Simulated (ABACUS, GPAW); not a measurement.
Given: the input of a run of GPAW 26.7.0 (ASE script) on MnNi3. Atoms were shifted at random by some hundredths of an Å from the given cell, which wasn't relaxed again for these runs. 

File run.py:

```python
from ase import Atoms
from ase.dft.bandgap import bandgap
from ase.io import write
from ase.units import GPa
from ase.parallel import parprint
from gpaw import GPAW, PW, setup_paths

setup_paths.insert(0, '.')

atoms = Atoms(['Ni', 'Ni', 'Ni', 'Mn'],
              cell=[[3.593, 0.0, 0.0],
                    [0.0, 3.593, 0.0],
                    [0.0, 0.0, 3.593]],
              scaled_positions=[[0.502492, 0.500543, 0.003239],
                                [0.49944, 0.011367, 0.492489],
                                [-0.01076, 0.50058, 0.496194],
                                [-0.001213, 0.001257, 0.003415]],
              pbc=True)
atoms.set_initial_magnetic_moments([1.0, 1.0, 1.0, 4.0])

calc = GPAW(mode=PW(600),
            xc='PBEsol',
            kpts={'size': (7, 7, 7), 'gamma': True},
            occupations={'name': 'fermi-dirac', 'width': 0.05},
            nbands=54,
            convergence={'density': 1e-05, 'energy': 1e-05},
            maxiter=150,
            txt='gpaw.txt')
atoms.calc = calc
energy = atoms.get_potential_energy()
forces = atoms.get_forces()
stress = atoms.get_stress()
calc.write('gs.gpw')
write('result.traj', atoms)
parprint(f'Energy: {energy:.6f} eV')
parprint('Forces (eV/A):')
parprint(forces.round(4))
parprint('Stress (GPa):', (stress / GPa).round(3))
parprint('Moments:', calc.get_magnetic_moments().round(3))
parprint('Fermi level:', round(calc.get_fermi_level(), 4), 'eV')
parprint(f'Gap: {bandgap(calc)[0]:.4f} eV, direct: {bandgap(calc, direct=True)[0]:.4f} eV')
```

Potentials or basis: PAW data sets generated in the run's folder for this functional, pw.

Run with:

```sh
$ gpaw-setup -f PBEsol Mn Ni
$ OMP_NUM_THREADS=1 mpirun -n 4 gpaw python run.py
```

Question: Translate it to ABACUS 3.10.1. Potentials or basis there: PseudoDojo NC SR 0.4.1 PBEsol standard, plane waves, cutoff 1333 eV.

Answer: As run (cutoffs and basis follow the program's own potentials, and thresholds, step limits or extra output files can differ):

File INPUT:

```
INPUT_PARAMETERS
suffix              MnNi3
calculation         scf
basis_type          pw
pseudo_dir          ./
symmetry            1
dft_functional      pbesol
ecutwfc             98
pseudo_rcut         7
nspin               2
nbands              46
ks_solver           dav
smearing_method     fd
smearing_sigma      0.00367493
scf_thr             1e-08
scf_nmax            100
mixing_type         broyden
mixing_beta         0.4
cal_force           1
cal_stress          1
kpar                4
```

File STRU:

```
ATOMIC_SPECIES
Ni 58.6934 Ni.upf
Mn 54.9380 Mn.upf

LATTICE_CONSTANT
1.8897261246

LATTICE_VECTORS
3.5930000000 0.0000000000 0.0000000000
0.0000000000 3.5930000000 0.0000000000
0.0000000000 0.0000000000 3.5930000000

ATOMIC_POSITIONS
Direct

Ni
0.0
3
0.5024920000 0.5005430000 0.0032390000 1 1 1 mag 1
0.4994400000 0.0113670000 0.4924890000 1 1 1 mag 1
-0.0107600000 0.5005800000 0.4961940000 1 1 1 mag 1

Mn
0.0
1
-0.0012130000 0.0012570000 0.0034150000 1 1 1 mag 4
```

Contents of KPT:

```
K_POINTS
0
Gamma
7 7 7 0 0 0
```

Potentials or basis: PseudoDojo NC SR 0.4.1 PBEsol standard, plane waves.

Run with:

```console
$ OMP_NUM_THREADS=1 mpirun -np 4 abacus > log
```

Both were run:

|  | GPAW | ABACUS |
| --- | --- | --- |
| Pressure | -11.3 GPa | -12.3 GPa |
| Largest force | 0.465 eV/Å | 0.430 eV/Å |
| Net moment | 4.77 μB per cell | 4.88 μB per cell |

The potentials hold 63 and 69 valence electrons a cell.

The magnetic state is the one that the start led to; the real crystal's order can differ.

The cell lies far from this level's equilibrium.

Pressure is positive in compression.

Wall-clock with 4 atoms in the input: PBEsol single point in GPAW, 3.8 min on 4 MPI ranks of Arm Neoverse V2. Time covers all that its run computed. The hosts were shared with other jobs, which can slow a run.
